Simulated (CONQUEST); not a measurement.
Ti2AlC:

```
Ti Al C
1.0
     3.05745    0.00000    0.00000
     0.00000    5.29566    0.00000
     0.00000    0.00000   13.68598
Ti Al C
8 4 4
Direct
  0.00000 0.66667 0.58401
  0.50000 0.16667 0.58401
  0.00000 0.33333 0.08401
  0.50000 0.83333 0.08401
  0.00000 0.33333 0.41599
  0.50000 0.83333 0.41599
  0.00000 0.66667 0.91599
  0.50000 0.16667 0.91599
  0.00000 0.33333 0.75000
  0.50000 0.83333 0.75000
  0.00000 0.66667 0.25000
  0.50000 0.16667 0.25000
  0.00000 0.00000 0.50000
  0.50000 0.50000 0.50000
  0.00000 0.00000 0.00000
  0.50000 0.50000 0.00000
```

The cell comes from a database or a generator and needn't be the stable form of this composition.

| Item | Value |
| --- | --- |
| Program | CONQUEST 1.3 |
| Task | single point |
| Functional | PBEsol |
| Potentials or basis | PseudoDojo NC PBEsol, DZP, grid cutoff 150 Ha |
| k mesh | 9 × 5 × 2 |
| Occupations | fermi-dirac, width 0.05 eV |
| Spin | no spin polarisation |

On this cell: pressure -1.4 GPa; largest force 0.291 eV/Å; band gap on the k mesh none (metal or under the smearing width).

The same run follows on a disturbed copy (atoms moved at random, drawn with an rms of 0.05 Å):

```
Ti Al C
1.0
     3.05745    0.00000    0.00000
     0.00000    5.29566    0.00000
     0.00000    0.00000   13.68598
Ti Al C
8 4 4
Cartesian
  1.4745 0.8522 8.0329
  3.0033 3.5001 8.0329
  1.5114 4.4021 1.1416
  3.0401 1.7543 1.1416
  0.0187 1.7580 5.7023
  1.5475 4.4059 5.7023
  0.0239 3.5502 12.5191
  1.5526 0.9024 12.5191
  0.0136 1.7822 10.3016
  1.5424 4.4301 10.3016
  0.0013 3.6113 3.4218
  1.5300 0.9635 3.4218
  1.5036 2.6823 6.8395
  3.0323 0.0345 6.8395
  0.0229 5.2868 13.6508
  1.5516 2.6389 13.6508
```

**Question.** What does the disturbed cell give?

**Answer.** The energy (extrapolated to zero smearing) moves by +12.2 meV/atom; pressure -1.6 GPa; largest force 1.002 eV/Å; band gap on the k mesh none (metal or under the smearing width).

Forces in eV/Å, atoms in the order of the input:
```
Ti   0.425  0.556 -0.717
Ti   0.425  0.556 -0.717
Ti   0.406  0.145 -0.470
Ti   0.406  0.145 -0.470
Ti  -0.475  0.406  0.330
Ti  -0.475  0.406  0.330
Ti  -0.101 -0.306  0.397
Ti  -0.101 -0.306  0.397
Al  -0.059 -0.045 -0.265
Al  -0.059 -0.045 -0.265
Al  -0.002 -0.196 -0.030
Al  -0.002 -0.196 -0.030
C    0.132 -0.819  0.369
C    0.132 -0.819  0.369
C   -0.324  0.258  0.368
C   -0.324  0.258  0.368
```

Stress tensor (GPa, compression positive):
```
-1.71  0.00  1.38
 0.00 -1.70  0.59
 1.38  0.59 -1.34
```

Caveats: the box holds several primitive cells, so bands are folded and the points are those of the box's own zone; the basis of atomic orbitals isn't converged, which shifts pressures, moduli and gaps.

Cost: of two timed runs behind this (PBEsol single point), the shorter took 9.1 min of wall time and the longer 9.6 min, on one thread of Intel Xeon 6975P-C (Granite Rapids). Launch command: `OMP_NUM_THREADS=1 Conquest`. The hosts were shared, so the times are rough.
